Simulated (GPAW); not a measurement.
Mg2Ge:

```xyz
3
Lattice="0.0000 3.1890 3.1890 3.1890 0.0000 3.1890 3.1890 3.1890 0.0000" Properties=species:S:1:pos:R:3 pbc="T T T"
Ge    0.0000    0.0000    0.0000
Mg    4.7835    4.7835    4.7835
Mg    1.5945    1.5945    1.5945
```

Base run:

- Program: GPAW 26.7.0
- Functional: PBE
- Potentials or basis: GPAW PAW data sets (gpaw-data 1.2.1)
- Cutoff: 800 eV
- Basis: pw
- k mesh: 7 × 7 × 7
- Occupations: fermi-dirac, width 0.05 eV
- Spin: no spin polarisation

Its results: band gap on the k mesh 0.27 eV, indirect (least direct gap 1.08 eV); pressure 1.1 GPa.

Problem. The run is repeated on the same cell with these changes: functional from PBE to PBEsol; potentials or basis from GPAW PAW data sets (gpaw-data 1.2.1) to PAW data sets generated in the run's folder for this functional. What comes out?

Solution. Band gap on the k mesh 0.21 eV, indirect (least direct gap 1.02 eV); pressure -0.2 GPa.

Caveats: the mesh misses the band edges, which the band path finds closer together.

Wall time of the runs with 3 atoms in the input: PBE band structure, 1.7 min; PBEsol band structure, 1.7 min. They ran on one thread of AMD EPYC 7R43 (Zen 3). This isn't a like-for-like benchmark. The hosts were shared with other jobs, which can slow a run.
